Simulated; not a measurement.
**AlGaN2: opening a crack plane**

AlGaN2, P-4m2, a = 3.139 Å, c = 4.422 Å. The structure is a Materials Project entry; whether it is the stable form wasn't checked. The program: r2SCAN, PAW, 500 eV, Γ-centred 7×7×2 mesh on 12 atoms, Gaussian smearing 0.05 eV; no spin polarisation. One cut on (001) per cell of 12 atoms is opened rigidly by x, between planes of Ga and N that stand 1.15 Å apart; y is the energy per area (9.850 Å², 1 eV/Å² = 16.02 J/m²).

| x (Å) | y (J/m²) |
| --- | --- |
| 0.00 | 0.000 |
| 0.25 | ? |
| 0.50 | 2.172 |
| 0.75 | 4.095 |
| 1.00 | 5.901 |
| 1.50 | 8.308 |
| 2.00 | 9.297 |
| 3.00 | 9.854 |
| 4.50 | 10.002 |
| 6.00 | 10.048 |

Problem. Fit the universal binding curve y = W[1 − (1 + x/l) e^(−x/l)] to the other rows, give the peak stress, and predict the missing value.

Solution. Least squares gives W = 10.1 J/m² and l = 0.517 Å. The stress dy/dx peaks at x = l with W/(e l) = 71.9 GPa, for rigid faces. At x = 0.25: x/l = 0.484, y = 0.861 J/m². The run gave 0.632 J/m², so the fit is 0.229 J/m² too high, within twice the rms miss on the fitted rows (0.220 J/m²): the form describes this series only roughly.

Cost: 12 runs of about 10 core-minutes in all, on AMD EPYC 7R32 (Zen 2) (shared hosts).